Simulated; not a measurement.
# SnTe: lattice vibrations and screening

Aim: for SnTe, find the equilibrium cell, tighten the relaxation for response calculations and get the zone-centre modes.

The COD entry's cell or inner coordinates are ideal or old and differ from later refinements, so a difference from it is no clean test against experiment.

Computed with an electronic-structure code (DFT r2SCAN, scalar-relativistic, plane waves, PAW, unless a step's input says otherwise).

**Measured values to compare with.**

From “Experimental search for the origin of low-energy modes in topological materials”, 2017, arxiv:1709.04000, for a bulk crystal of SnTe: lattice constant a 6.3129 ± 0.0003 Å.

The results are compared with them further down.

**1. The starting structure**

It takes space group Fm-3m (No. 225, cubic). The conventional cell has a = 6.302 Å, b = 6.302 Å, c = 6.302 Å, α = 90.00°, β = 90.00°, γ = 90.00°. Around Sn (site symmetry m-3m) lie 6 Te at 3.15 Å. Te (site symmetry m-3m) has 6 Sn at 3.15 Å as nearest neighbours.

As a file:

```
CELL_PARAMETERS angstrom
0.00000 3.15085 3.15085
3.15085 0.00000 3.15085
3.15085 3.15085 0.00000
ATOMIC_POSITIONS crystal
Sn 0.00000 0.00000 0.00000
Te 0.50000 0.50000 0.50000
```

Source of the structure: the Crystallography Open Database.

**2. Probe: one point at the start**

The input, input.yaml:

```yaml
crystal:
  lattice:
    - [0.0, 3.15085, 3.15085]
    - [3.15085, 0.0, 3.15085]
    - [3.15085, 3.15085, 0.0]
  atoms:
    - { symbol: Sn, position: [0.0, 0.0, 0.0] }
    - { symbol: Te, position: [0.5, 0.5, 0.5] }
basis:
  ecutwfc: 500
kpoints:
  mp_grid: { grid: [6, 6, 6] }
hamiltonian:
  xc: r2scan
scf:
  occupations: { method: gaussian, width: 0.1 }
output:
  forces: true
  stress: true
  eigenvalues: true
```

Command:

```console
> dft run input.yaml --threads 2 --pin off --max-ram 5120MiB --backend cpu --events-out ev --progress --plain --runs-dir out
```

The program printed, cut to the lines that bear on the results:

```text
[...]
SCF converged after 6 iterations
Free energy (F): -13033.971104 eV
[...]
E sigma→0 (E₀):  -13033.970033 eV
Entropy (-TS):   -0.002143 eV (-1.071 meV/atom)
Fermi energy:    9.849013 eV
[...]
--- Forces (eV/Å), atoms counted from 1 ---
  atom   1  Sn    -0.00000000     0.00000000    -0.00000000
  atom   2  Te     0.00000000    -0.00000000    -0.00000000
[...]
--- Stress (GPa, compression-positive) ---
        1.656494       0.000000      -0.000000
       -0.000000       1.656494      -0.000000
       -0.000000      -0.000000       1.656494
  P = ⅓ Tr σ = 1.6565 GPa (16.565 kbar)
--- Band table (eV; the first three rows and the last of 16) ---
  k-point 0: bands = ["-28.3664", "-28.3664", "-28.3600", "-28.3600", "-28.3600", "-13.0872", "-13.0872", "-13.0823", "-13.0823", "-13.0823", "-3.7557", "5.0129", "7.2567", "7.2567", "7.2567", "13.1800", "13.1800", "13.1800", "14.7302"]
[...]
```

Wall time 4.7 s (2 threads of Intel Xeon at 2.50GHz (Skylake/Cascade Lake), shared host); peak memory 0.56 GiB.

From the probe: pressure 1.7 GPa, largest force 0.00 eV/Å, gap on this mesh 0.03 eV. The gap decides the next run's mesh: 12×12×12 points.

**3. Full relaxation**

Edit input.yaml of step 2 so:

```diff
@@ -11,3 +11,3 @@
 kpoints:
-  mp_grid: { grid: [6, 6, 6] }
+  mp_grid: { grid: [12, 12, 12] }
 hamiltonian:
@@ -20 +20,10 @@
   eigenvalues: true
+  write_density: true
+  write_potential: true
+  elf: true
+  volumetric_format: npy
+relax:
+  adjacent_minimum: "off"
+  f_tol: 0.005
+  max_steps: 80
+  cell: { stress_tol: 0.05 }
```

Command:

```console
> dft run input.yaml --threads 2 --pin off --max-ram 5120MiB --backend cpu --events-out ev --progress --plain --runs-dir out
```

The program printed:

```text
Warning: RAYON_NUM_THREADS=2 ignored (pool sized by the plan → 2); use --threads N
Engine: dft, x86_64-unknown-linux-gnu
Pseudopotentials: kind: paw
Pseudopotential: Sn, paw, valence charge 14, recommended cutoff 500 eV (meta_gga), Sn.paw
Pseudopotential: Te, paw, valence charge 16, recommended cutoff 500 eV (meta_gga), Te.paw
Functional definition: r2SCAN
  parameter k0 = 0.174
  parameter k1 = 0.065
  parameter a1 = 4.9479
  exchange = r2scan_x(k0 = k0, k1 = k1, a1 = a1)
  correlation = r2scan_c
Crystal: 2 atoms, lattice volume = 62.562 Å³
Basis set: ecut = 500 eV, 1639 PW (Γ), exchange–correlation on 144×144×144 points (64 copies of the dense FFT grid, shifted against one another)
Bands: 19, of which v1, the nominal top of the filled ones, is band 15 counted from 1 (14 counted from 0)
Symmetry: 48 space group operations
Space group: Fm-3m (ITA 225), of the structure as read, at distance tolerance 4.0e-5 Å
k-points: 72 of 1728
Non-local potential: Sn, projectors of the file, l = 0: 2, l = 1: 2, l = 2: 2, l = 3: 2
Non-local potential: Te, projectors of the file, l = 0: 2, l = 1: 2, l = 2: 2, l = 3: 2
PAW form: soft (Blöchl's): semilocal exchange-correlation on the pseudo side does not see the compensation charge
PAW frozen core: Sn, regenerated for the run's functional (the file was generated under x = pbe(κ = 0.804, μ = 0.2195149727645171), c = pbe(β = 0.06672455060314922))
PAW frozen core: Te, regenerated for the run's functional (the file was generated under x = pbe(κ = 0.804, μ = 0.2195149727645171), c = pbe(β = 0.06672455060314922))
PAW one-centre angular grid: Sn, 590 points (default); XC on 249 of its mesh's 2787 points in the sphere
PAW one-centre angular grid: Te, 590 points (default); XC on 160 Gauss nodes
Initial density: superposition of atomic densities (neutral atoms: chi_scale 0, normalization atom), corrected by the library's trained network
Initial wavefunctions: pseudopotential atomic-orbital guess
Functional: x = r2scan, c = r2scan; τ floored in thin density (d = 2e-4 eV/Å³)
SCF iter   1: F=—  HF=-13033.967191 eV  |F-HF|=—  |Δ(HF+E_count)|=         —  Δρ=3.47e-3  dr2=5.01e-3  dr2_τ=6.06e-4  ethr=1.77e-3  ⟨swp⟩=6.0  Hψ=7077  notcnv=0
preconditioner: auto → none  [insulator: Δε(μ)=0.370 eV  Ē_g=9.175 eV  σ=0.100 eV  W_gap=0.50  n_scr=14 (ndim 8)  ℏωp=14.8 eV  f_vac=0.009  D(μ)=0.05/eV (n_scr^D=0)  ε∞_Penn≈3.6]
SCF iter   2: F=—  HF=-13033.978073 eV  |F-HF|=—  |Δ(HF+E_count)|=   1.09e-2  Δρ=1.37e-3  dr2=9.22e-4  dr2_τ=2.66e-5  ethr=1.67e-5  ⟨swp⟩=2.0  Hψ=2928  notcnv=0
SCF iter   3: F=—  HF=-13033.978453 eV  |F-HF|=—  |Δ(HF+E_count)|=   3.80e-4  Δρ=4.47e-4  dr2=8.29e-5  dr2_τ=4.22e-6  ethr=3.07e-6  ⟨swp⟩=2.0  Hψ=2449  notcnv=0
SCF iter   4: F=—  HF=-13033.978445 eV  |F-HF|=—  |Δ(HF+E_count)|=   8.19e-6  Δρ=1.31e-4  dr2=5.05e-6  dr2_τ=1.55e-7  ethr=2.76e-7  ⟨swp⟩=2.0  Hψ=2079  notcnv=0
SCF iter   5: F=—  HF=-13033.978448 eV  |F-HF|=—  |Δ(HF+E_count)|=   2.75e-6  Δρ=3.39e-5  dr2=1.23e-6  dr2_τ=7.58e-9  ethr=1.68e-8  ⟨swp⟩=2.0  Hψ=2449  notcnv=0
SCF iter   6: F=-13033.978448 eV  HF=-13033.978448 eV  |F-HF|=1.78e-8  |Δ(HF+E_count)|=   2.33e-7  Δρ=6.66e-6  dr2=4.13e-8  dr2_τ=2.88e-10  ethr=3.33e-10  ⟨swp⟩=8.7  Hψ=10850  notcnv=0
SCF 1 converged in 6 iterations: F = -13033.978448 eV  dr2 = 4.13e-8
relax step   1: F+E_penalty+E_count = -13033.97844770 eV  Δ(F+E_penalty+E_count) = +0.000e0 eV  max|allowed force component| = 1.571e-29 eV/Å  Δτ_max = 0.0000 Å  P = +1.524 GPa  Ω = 62.562 Å³  (6 SCF iters, dr2 threshold 1.00e-7 eV, accepted)
Crystal: 2 atoms, lattice volume = 65.384 Å³
Initial density: handed on by an earlier stage of this run
Initial wavefunctions: those handed on with the density
iter 1 solved again at ethr=1.76e-5 eV; its pass at ethr=3.10e-3 eV (dr2=5.27e-3 eV) is discarded
SCF iter   1: F=—  HF=-13033.958031 eV  |F-HF|=—  |Δ(HF+E_count)|=         —  Δρ=1.80e-3  dr2=5.28e-3  dr2_τ=8.07e-3  ethr=1.76e-5  ⟨swp⟩=2.0  Hψ=8894  notcnv=0
preconditioner: auto → none  [insulator: Δε(μ)=0.200 eV  Ē_g=8.925 eV  σ=0.100 eV  W_gap=0.84  n_scr=14 (ndim 8)  ℏωp=14.5 eV  f_vac=0.020  D(μ)=0.02/eV (n_scr^D=0)  ε∞_Penn≈3.6]
SCF iter   2: F=—  HF=-13033.986936 eV  |F-HF|=—  |Δ(HF+E_count)|=   2.89e-2  Δρ=9.50e-4  dr2=1.63e-3  dr2_τ=3.04e-5  ethr=1.76e-5  ⟨swp⟩=3.0  Hψ=2659  notcnv=0
SCF iter   3: F=—  HF=-13033.986470 eV  |F-HF|=—  |Δ(HF+E_count)|=   4.66e-4  Δρ=3.61e-4  dr2=1.48e-4  dr2_τ=1.33e-6  ethr=5.44e-6  ⟨swp⟩=2.0  Hψ=1611  notcnv=0
SCF iter   4: F=—  HF=-13033.986498 eV  |F-HF|=—  |Δ(HF+E_count)|=   2.79e-5  Δρ=1.21e-4  dr2=2.17e-5  dr2_τ=5.88e-7  ethr=4.93e-7  ⟨swp⟩=2.0  Hψ=1729  notcnv=0
SCF iter   5: F=—  HF=-13033.986494 eV  |F-HF|=—  |Δ(HF+E_count)|=   3.35e-6  Δρ=6.00e-5  dr2=6.06e-6  dr2_τ=2.95e-8  ethr=7.22e-8  ⟨swp⟩=1.3  Hψ=1388  notcnv=0
SCF iter   6: F=—  HF=-13033.986493 eV  |F-HF|=—  |Δ(HF+E_count)|=   1.15e-6  Δρ=2.56e-5  dr2=1.04e-6  dr2_τ=6.12e-9  ethr=2.02e-8  ⟨swp⟩=2.0  Hψ=1496  notcnv=0
SCF iter   7: F=-13033.986493 eV  HF=-13033.986493 eV  |F-HF|=3.56e-8  |Δ(HF+E_count)|=   1.54e-7  Δρ=7.25e-6  dr2=7.43e-8  dr2_τ=3.65e-10  ethr=6.67e-10  ⟨swp⟩=10.9  Hψ=9956  notcnv=0
SCF 2 converged in 7 iterations: F = -13033.986493 eV  dr2 = 7.43e-8
relax step   2: F+E_penalty+E_count = -13033.98649305 eV  Δ(F+E_penalty+E_count) = -8.045e-3 eV  max|allowed force component| = 9.351e-30 eV/Å  Δτ_max = 0.0000 Å  P = -0.508 GPa  Ω = 65.384 Å³  energy of the carried Pulay correction = -2.091e-4 eV  (7 SCF iters, dr2 threshold 2.00e-7 eV, accepted)
Crystal: 2 atoms, lattice volume = 64.655 Å³
iter 1 solved again at ethr=1.12e-6 eV; its pass at ethr=3.10e-3 eV (dr2=3.37e-4 eV) is discarded
SCF iter   1: F=—  HF=-13033.986094 eV  |F-HF|=—  |Δ(HF+E_count)|=         —  Δρ=4.27e-4  dr2=2.97e-4  dr2_τ=5.05e-4  ethr=1.12e-6  ⟨swp⟩=2.8  Hψ=8314  notcnv=0
preconditioner: auto → none  [insulator: Δε(μ)=0.126 eV  Ē_g=8.995 eV  σ=0.100 eV  W_gap=0.63  n_scr=14 (ndim 8)  ℏωp=14.6 eV  f_vac=0.013  D(μ)=0.04/eV (n_scr^D=0)  ε∞_Penn≈3.6]
SCF iter   2: F=—  HF=-13033.987797 eV  |F-HF|=—  |Δ(HF+E_count)|=   1.70e-3  Δρ=2.27e-4  dr2=9.00e-5  dr2_τ=1.64e-6  ethr=9.89e-7  ⟨swp⟩=3.0  Hψ=2356  notcnv=0
SCF iter   3: F=—  HF=-13033.987774 eV  |F-HF|=—  |Δ(HF+E_count)|=   2.34e-5  Δρ=9.09e-5  dr2=8.85e-6  dr2_τ=7.77e-8  ethr=3.00e-7  ⟨swp⟩=2.0  Hψ=1613  notcnv=0
SCF iter   4: F=—  HF=-13033.987776 eV  |F-HF|=—  |Δ(HF+E_count)|=   2.07e-6  Δρ=2.82e-5  dr2=1.21e-6  dr2_τ=3.39e-8  ethr=2.95e-8  ⟨swp⟩=2.0  Hψ=1729  notcnv=0
SCF iter   5: F=—  HF=-13033.987776 eV  |F-HF|=—  |Δ(HF+E_count)|=   2.05e-7  Δρ=1.41e-5  dr2=3.30e-7  dr2_τ=1.66e-9  ethr=6.67e-10  ⟨swp⟩=10.2  Hψ=9779  notcnv=0
SCF iter   6: F=-13033.987776 eV  HF=-13033.987776 eV  |F-HF|=2.51e-8  |Δ(HF+E_count)|=   6.30e-8  Δρ=5.61e-6  dr2=4.85e-8  dr2_τ=2.58e-10  ethr=6.67e-10  ⟨swp⟩=9.7  Hψ=8080  notcnv=0
SCF 3 converged in 6 iterations: F = -13033.987776 eV  dr2 = 4.85e-8
relax step   3: F+E_penalty+E_count = -13033.98777560 eV  Δ(F+E_penalty+E_count) = -1.283e-3 eV  max|allowed force component| = 9.335e-30 eV/Å  Δτ_max = 0.0000 Å  P = -0.028 GPa  Ω = 64.655 Å³  energy of the carried Pulay correction = -1.560e-4 eV  (6 SCF iters, dr2 threshold 2.00e-7 eV, accepted)
Initial wavefunctions: pseudopotential atomic-orbital guess (no wavefunctions were taken with the density)
iter 1 solved again at ethr=1.67e-7 eV; its pass at ethr=3.10e-3 eV (dr2=5.00e-5 eV) is discarded
SCF iter   1: F=—  HF=-13033.987950 eV  |F-HF|=—  |Δ(HF+E_count)|=         —  Δρ=2.24e-5  dr2=7.51e-8  dr2_τ=1.87e-7  ethr=1.67e-7  ⟨swp⟩=3.1  Hψ=10867  notcnv=0
preconditioner: auto → none  [insulator: Δε(μ)=0.135 eV  Ē_g=8.992 eV  σ=0.100 eV  W_gap=0.66  n_scr=14 (ndim 8)  ℏωp=14.6 eV  f_vac=0.015  D(μ)=0.03/eV (n_scr^D=0)  ε∞_Penn≈3.6]
SCF iter   2: F=—  HF=-13033.987952 eV  |F-HF|=—  |Δ(HF+E_count)|=   1.92e-6  Δρ=1.09e-5  dr2=1.05e-8  dr2_τ=8.00e-9  ethr=2.50e-10  ⟨swp⟩=2.6  Hψ=2573  notcnv=0
SCF iter   3: F=—  HF=-13033.987952 eV  |F-HF|=—  |Δ(HF+E_count)|=   2.82e-7  Δρ=4.77e-6  dr2=2.08e-9  dr2_τ=1.50e-9  ethr=3.50e-11  ⟨swp⟩=3.0  Hψ=2457  notcnv=0
SCF iter   4: F=—  HF=-13033.987952 eV  |F-HF|=—  |Δ(HF+E_count)|=   6.62e-8  Δρ=4.05e-7  dr2=2.07e-11  dr2_τ=1.16e-11  ethr=1.00e-12  ⟨swp⟩=6.5  Hψ=8215  notcnv=0
SCF iter   5: F=-13033.987952 eV  HF=-13033.987952 eV  |F-HF|=9.09e-12  |Δ(HF+E_count)|=  3.22e-10  Δρ=9.64e-8  dr2=2.16e-12  dr2_τ=2.77e-13  ethr=1.00e-12  ⟨swp⟩=6.2  Hψ=5948  notcnv=0
SCF 4 converged in 5 iterations: F = -13033.987952 eV  dr2 = 2.16e-12
relax step   4: F+E_penalty+E_count = -13033.98795186 eV  Δ(F+E_penalty+E_count) = -1.763e-4 eV  max|allowed force component| = 3.057e-30 eV/Å  Δτ_max = 0.0000 Å  P = -0.025 GPa  Ω = 64.655 Å³  stress off target by 2.47e-2 GPa  SCF on the basis re-selected at this cell (its energy is not comparable with the rows above)  (5 SCF iters)
basis re-selected at this cell: Δ(F+E_penalty+E_count) = -1.763e-4 eV, ΔP = +0.003 GPa vs the last step (what re-selecting the basis moved, of the pressure what is left beyond the Pulay correction that the steps carried, after the strain that the cell walked since its last selection, with what the two solves' SCF thresholds leave and, on support functions, any second-order correction that the steps lacked; it is no measure of the basis error at this ecutwfc). This SCF's stress stands 2.47e-2 GPa from its target on what of the cell is left free (relax.cell.stress_tol is 5.00e-2 GPa) and its largest allowed force component is 3.06e-30 eV/Å (relax.f_tol is 5.00e-3 eV/Å): within both
SCF converged after 5 iterations
Free energy (F): -13033.987952 eV
Harris-Foulkes:  -13033.987952 eV  (|F-HF|=9.09e-12)
Internal energy: -13033.987786 eV  (E = F + TS)
E sigma→0 (E₀):  -13033.987869 eV
Entropy (-TS):   -0.000166 eV (-0.083 meV/atom)
Fermi energy:    9.318495 eV
--- Per-component energies (eV) ---
  E_band       = -387.734409
  E_kinetic    = 364.791788
  E_local      = -2203.591021  (includes V_loc(G=0)·N_el)
  E_nonlocal   = -343.683989
  E_hartree    = 1373.804371
  E_xc         = -490.629446
  E_vxc        = -216.672181  (∫ρ·V_xc dr)
  E_paw        = -8842.121207  (= ΣΔE_a)
  E_vpaw       = -749.565549  (= ΣTr[D̂ρ^β])
  E_aug_tail   = -0.000036  (compensation charges beyond the density's cutoff)
  E_vtau       = 13.377825  (kinetic-family band-sum trace: ∫τ·v_τ [+ j·A + Jᵃ·Aᵃ] dr)
  E_ewald      = -2893.578422
  E_core_change = 1.020175  (= ΣΔE_core)
  E_smearing   = -0.000166  (= −TS)
  E_closure    = 0.000000  (closes the sum)
  Σ components = -13033.987952   (vs F -13033.987952, Δ=0.00e0)
--- Forces (eV/Å), atoms counted from 1 ---
  atom   1  Sn    -0.00000000     0.00000000     0.00000000
  atom   2  Te     0.00000000    -0.00000000    -0.00000000
  max |Σ_I F_I| component: 4.40e-30 eV/Å
--- Stress (GPa, compression-positive) ---
       -0.024747      -0.000000      -0.000000
       -0.000000      -0.024747      -0.000000
       -0.000000      -0.000000      -0.024747
  P = ⅓ Tr σ = -0.0247 GPa (-0.247 kbar)
--- Band table (eV; the first three rows and the last of 72) ---
  k-point 0: bands = ["-28.7738", "-28.7738", "-28.7684", "-28.7684", "-28.7684", "-13.5631", "-13.5631", "-13.5602", "-13.5602", "-13.5602", "-4.0013", "4.3773", "6.8532", "6.8532", "6.8532", "12.6111", "12.6111", "12.6111", "14.2964"]
  k-point 1: bands = ["-28.7737", "-28.7737", "-28.7684", "-28.7684", "-28.7684", "-13.5634", "-13.5634", "-13.5601", "-13.5598", "-13.5598", "-3.9421", "4.0019", "6.8651", "6.8651", "7.1409", "12.2649", "12.2649", "12.3073", "14.2452"]
  k-point 2: bands = ["-28.7737", "-28.7737", "-28.7684", "-28.7683", "-28.7683", "-13.5645", "-13.5645", "-13.5598", "-13.5588", "-13.5588", "-3.7688", "3.2014", "6.9037", "6.9037", "7.6835", "11.5489", "11.5489", "11.6535", "14.2962"]
  k-point 71: bands = ["-28.7739", "-28.7733", "-28.7680", "-28.7680", "-28.7672", "-13.5753", "-13.5641", "-13.5572", "-13.5572", "-13.5507", "-2.3411", "1.5969", "4.2464", "4.2464", "8.2195", "10.0913", "14.0648", "14.0648", "15.4373"]
--- Relaxed structure (3 steps of the walk, 3 accepted, 1 SCFs on fresh bases) ---
  F+E_penalty+E_count = -13033.98795186 eV   max|allowed force component| = 3.057e-30 eV/Å   (the final SCF, on the basis selected at the relaxed cell)
  cell:  # Å, volume = 64.6552 Å³
    - [-5.095372032895594e-35, 3.1855994469925992, 3.1855994469925992]
    - [3.1855994469925992, 1.0190744065791178e-33, 3.1855994469925992]
    - [3.1855994469925992, 3.1855994469925992, 1.9871950928292805e-33]
  atoms:
    - { symbol: Sn, position: [-7.003807632653651e-36, 1.59177446195038e-36, 6.68545274025958e-36] }
    - { symbol: Te, position: [0.5, 0.5, 0.5] }
```

Wall time 52 s (2 threads of Intel Xeon at 2.50GHz (Skylake/Cascade Lake), shared host); peak memory 0.67 GiB.

Relaxation path:

```
step  E - E(step 1) (eV/cell)  largest force component (eV/Å)  pressure (GPa)  volume (Å³)
   1                   0.0000                          0.0000            1.52        62.56
   2                  -0.0080                          0.0000           -0.51        65.38
   3                  -0.0093                          0.0000           -0.03        64.66
   4                  -0.0095                          0.0000           -0.02        64.66
```

Step 1 is the start. Step 4 repeats the geometry before it on a plane-wave basis chosen anew for that cell, so its energy need not be comparable with the rows above.

Lengths and angles in the start's conventional setting:

|  | before | after | change |
| --- | --- | --- | --- |
| a (Å) | 6.302 | 6.371 | +1.1 % |
| b (Å) | 6.302 | 6.371 | +1.1 % |
| c (Å) | 6.302 | 6.371 | +1.1 % |
| volume (Å³/atom) | 31.28 | 32.33 | +3.3 % |
| shortest distance (Å) | 3.151 | 3.186 | +1.1 % |
| space group (0.01 Å) | Fm-3m | Fm-3m | same |

Forces and stress were held to the start's 48 operations: a distortion of lower symmetry was not tested.

Axes a, b and c in the maps are those of this run's conventional cell (a, b, c = 6.371, 6.371, 6.371 Å).

Density in a lattice plane of the grid's cell (edges 6.37 and 6.37 Å, at 0.000 of the third edge), which holds Sn and Te.

Ten even steps from '0' (0.05 e/Å³) to '9' (16.53 e/Å³):
```
641000000025752000000014
110000000001210000000001
000000000000000000000000
000000000000000000000000
000000000000000000000000
000000000000000000000000
000000000000000000000000
210000000001110000000001
752000000014641000000025
973000000027972000000037
752000000014641000000025
210000000001110000000001
000000000000000000000000
000000000000000000000000
000000000000000000000000
000000000000000000000000
000000000000000000000000
110000000001210000000001
641000000025752000000014
972000000037973000000027
```
Columns run along the first of these edges and rows up along the second, over one cell in 24 and 20 even steps from the bottom left corner. Atoms in the plane (fractional): Sn at (0.00, 0.00), Sn at (0.50, 0.50), Te at (0.00, 0.50), Te at (0.50, 1.00).

ELF in the same plane.

Values, 12 rows by 12 columns:
```
0.11 0.29 0.33 0.40 0.62 0.39 0.16 0.39 0.62 0.40 0.33 0.29
0.33 0.33 0.24 0.18 0.55 0.62 0.58 0.62 0.56 0.18 0.24 0.33
0.49 0.40 0.18 0.05 0.18 0.40 0.49 0.40 0.18 0.05 0.18 0.40
0.58 0.62 0.55 0.18 0.24 0.33 0.33 0.33 0.24 0.18 0.56 0.62
0.16 0.39 0.62 0.40 0.33 0.29 0.11 0.29 0.33 0.40 0.62 0.39
0.15 0.16 0.58 0.49 0.33 0.11 0.00 0.11 0.33 0.49 0.58 0.16
0.16 0.39 0.62 0.40 0.33 0.29 0.11 0.29 0.33 0.40 0.62 0.39
0.58 0.62 0.56 0.18 0.24 0.33 0.33 0.33 0.24 0.18 0.55 0.62
0.49 0.40 0.18 0.05 0.18 0.40 0.49 0.40 0.18 0.05 0.18 0.40
0.33 0.33 0.24 0.18 0.56 0.62 0.58 0.62 0.55 0.18 0.24 0.33
0.11 0.29 0.33 0.40 0.62 0.39 0.16 0.39 0.62 0.40 0.33 0.29
0.00 0.11 0.33 0.49 0.58 0.16 0.15 0.16 0.58 0.49 0.33 0.11
```
Columns run along the first of these edges and rows up along the second, over one cell in 12 and 12 even steps from the bottom left corner. Atoms in the plane (fractional): Sn at (0.00, 0.00), Sn at (0.50, 0.50), Te at (0.00, 0.50), Te at (0.50, 1.00).

Both are smooth fields of the valence electrons: close to the nuclei they are not physical.

Maxima of ELF outside the ion cores: 0.66 on the Te–Sn line, 1.3 Å from Te; 0.66 beside Te, off the lines to its neighbours, 1.3 Å from Te.

**4. Second relaxation, mesh chosen anew**

The input, input.yaml:

```yaml
crystal:
  lattice:
    - [0.0, 3.185599447, 3.185599447]
    - [3.185599447, 0.0, 3.185599447]
    - [3.185599447, 3.185599447, 0.0]
  atoms:
    - { symbol: Sn, position: [0.0, 0.0, 0.0] }
    - { symbol: Te, position: [0.5, 0.5, 0.5] }
basis:
  ecutwfc: 500
kpoints:
  mp_grid: { grid: [10, 10, 10] }
hamiltonian:
  xc: r2scan
scf:
  occupations: { method: gaussian, width: 0.01 }
output:
  forces: true
  stress: true
  eigenvalues: true
relax:
  adjacent_minimum: "off"
  f_tol: 0.005
  max_steps: 80
  cell: { stress_tol: 0.05 }
```

Command:

```console
> dft run input.yaml --threads 2 --pin off --max-ram 5120MiB --backend cpu --events-out ev --progress --plain --runs-dir out
```

The program printed, cut to the lines that bear on the results:

```text
Warning: RAYON_NUM_THREADS=2 ignored (pool sized by the plan → 2); use --threads N
[...]
[... 4 set-up lines as earlier in the session ...]
[...]
Crystal: 2 atoms, lattice volume = 64.655 Å³
Basis set: ecut = 500 eV, 1639 PW (Γ), exchange–correlation on 144×144×144 points (64 copies of the dense FFT grid, shifted against one another)
Bands: 19, of which v1, the nominal top of the filled ones, is band 15 counted from 1 (14 counted from 0)
[... 2 set-up lines as earlier in the session ...]
k-points: 47 of 1000
[...]
  atom   2  Te     0.00000000    -0.00000000    -0.00000000
[...]
--- Stress (GPa, compression-positive) ---
        0.002879      -0.000000      -0.000000
       -0.000000       0.002879      -0.000000
       -0.000000      -0.000000       0.002879
  P = ⅓ Tr σ = 0.0029 GPa (0.029 kbar)
--- Band table (eV; the first three rows and the last of 47) ---
  k-point 0: bands = ["-28.7718", "-28.7718", "-28.7664", "-28.7664", "-28.7664", "-13.5637", "-13.5637", "-13.5608", "-13.5608", "-13.5608", "-4.0007", "4.3773", "6.8538", "6.8538", "6.8538", "12.6112", "12.6112", "12.6112", "14.2965"]
[...]
--- Relaxed structure (1 steps of the walk, 1 accepted, 1 SCFs on fresh bases) ---
  F+E_penalty+E_count = -13033.98694070 eV   max|allowed force component| = 8.967e-29 eV/Å   (the final SCF, on the basis selected at the relaxed cell)
  cell:  # Å, volume = 64.6552 Å³
    - [0.0, 3.185599447, 3.185599447]
    - [3.185599447, 0.0, 3.185599447]
    - [3.185599447, 3.185599447, 0.0]
  atoms:
    - { symbol: Sn, position: [0.0, 0.0, 0.0] }
    - { symbol: Te, position: [0.49999999999999994, 0.49999999999999994, 0.49999999999999994] }
```

Wall time 19 s (2 threads of Intel Xeon at 2.50GHz (Skylake/Cascade Lake), shared host); peak memory 0.63 GiB.

Relaxation path:

| step | energy from step 1 (eV/cell) | largest force component (eV/Å) | pressure (GPa) | volume (Å³) |
| --- | --- | --- | --- | --- |
| 1 | 0.0000 | 0.0000 | 0.00 | 64.66 |
| 2 | 0.0000 | 0.0000 | 0.00 | 64.66 |

Step 1 is the start. Step 2 repeats the geometry before it on a plane-wave basis chosen anew for that cell, so its energy need not be comparable with the rows above.

Lengths and angles in the start's conventional setting:

|  | before | after | change |
| --- | --- | --- | --- |
| a (Å) | 6.371 | 6.371 | 0.0 % |
| b (Å) | 6.371 | 6.371 | 0.0 % |
| c (Å) | 6.371 | 6.371 | 0.0 % |
| volume (Å³/atom) | 32.33 | 32.33 | 0.0 % |
| shortest distance (Å) | 3.186 | 3.186 | 0.0 % |
| space group (0.01 Å) | Fm-3m | Fm-3m | same |

Forces and stress were held to the start's 48 operations: a distortion of lower symmetry was not tested.

(Part 1 of 2 ends here.)
